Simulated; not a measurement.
A series in volume scale on PbSe

All results are calculated. Free energy against uniform scaling of the volume at fixed shape and fractions; periodic cell, basis, potentials, k mesh and filling as listed.

The cell before it is scaled or strained (space group Pm-3m, No. 221):
```
PbSe
1.0
      3.7843     0.0000     0.0000
      0.0000     3.7843     0.0000
      0.0000     0.0000     3.7843
Pb Se
1 1
Direct
  0.00000 0.00000 0.00000
  0.50000 0.50000 0.50000
```

Settings of every row: functional PBEsol; dispersion none; potentials PAW; wave cutoff 500 eV; density cutoff 2000 eV; k mesh 6x6x6; k shift 0x0x0; occupations fermi dirac; smearing width 0.05 eV; spin none.

Limits: coarse k mesh, up to 40 meV an atom off; minimum outside the range; no spin-orbit coupling, which can matter with elements this heavy; the cell comes from a prototype or a list of computed structures and needn't be the stable phase.

```csv
row,volume scale,V (Å³/atom),energy above lowest point (meV/atom)
1,0.94,25.472,0
2,0.96,26.013,?
3,0.98,26.555,8.9
4,1,27.097,18.2
5,1.02,27.639,30.3
6,1.04,28.181,44.9
7,1.06,28.723,61.6
```

Question: what energy above lowest point should row 2 give?

Worked fit of energy above lowest point. Take u = (V_r/V)^(2/3) − 1 with V_r = 27.368 Å³ an atom, which is twice the finite (Eulerian) strain; such expansions in the strain, on which the Birch-Murnaghan equation of state is built, carry the rest volume and the bulk modulus. The shown rows have u = 0.04903, 0.02031, 0.00666, -0.00655, -0.01933, -0.0317. Least squares give energy above lowest point = 23.92 − 914.4 × u + 8694 × u² meV/atom; a straight line predicts inner rows, each left out in turn, worse (root mean square 5.8 against 0.051 meV/atom). The rows lie off it by 0.0, 0.0, 0.0, 0.0, 0.1, 0.0. The withheld row has u = 0.03443, so the fit gives 23.92 − 914.4 × (0.03443) + 8694 × (0.03443)² = 2.7 meV/atom.

The calculation gave 2.7 meV/atom. The fit meets it to the printed digit.

Time and hardware: 7 timed runs behind this (inputs of 2 atoms) took 0.96 to 1.4 s of wall time each (median 1.3 s), on one thread of Intel Xeon at 2.3 GHz. The hosts were shared, so the times are rough. The program was a development build.
